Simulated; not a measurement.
# TaMo: pressure against volume

TaMo, Cmmm, a = 3.223 Å, b = 4.652 Å, c = 4.453 Å. The structure is a Materials Project entry; whether it is the stable form wasn't checked. The program: r2SCAN, PAW, 500 eV, Γ-centred 16×16×10 mesh on 2 atoms, Gaussian smearing 0.10 eV; no spin polarisation. Shape and atoms are relaxed at each volume; pressure is positive in compression.

| V (Å³/atom) | P (GPa) |
| --- | --- |
| 15.689 | 16.43 |
| 16.189 | ? |
| 16.690 | -0.01 |
| 17.191 | -6.51 |
| 17.691 | -12.08 |

Q: Take V0 = 16.690 Å³/atom, count pressures from its P0 = -0.01 GPa, fit the third-order Birch–Murnaghan form to the other rows, and predict the missing pressure.

A: With the Eulerian strain f = ½[(V0/V)^(2/3) − 1] and y = (P − P0)/[3f(1 + 2f)^(5/2)], the form is the line y = B0 + 1.5 B0 (B0′ − 4) f. Rows (f, y): 0.02105, 234.8; -0.00976, 233.2; -0.01904, 232.8. Means f = -0.002583, y = 233.60; Σ(Δf)² = 0.0008809, ΣΔfΔy = 0.04440; the slope is their ratio. y = 233.7 + 50.40 f GPa, so B0 = 233.7 GPa and B0′ = 4 + 2 × (50.40)/(3 × 233.7) = 4.14. At V = 16.189, f = 0.01026, y = 234.22 and P = 7.57 GPa. The run gave 7.57 GPa, the same to the digits shown.

Spin–orbit coupling is left out, which can shift energies with elements as heavy as these.

Wall times with 2 atoms in the input, where recorded: r2SCAN fixed-volume relaxation (4 runs), 1.7 to 2.3 min each; r2SCAN cell relaxation, 2.3 min. They ran on one thread (processor not recorded). This isn't a like-for-like benchmark. The program was a development build.
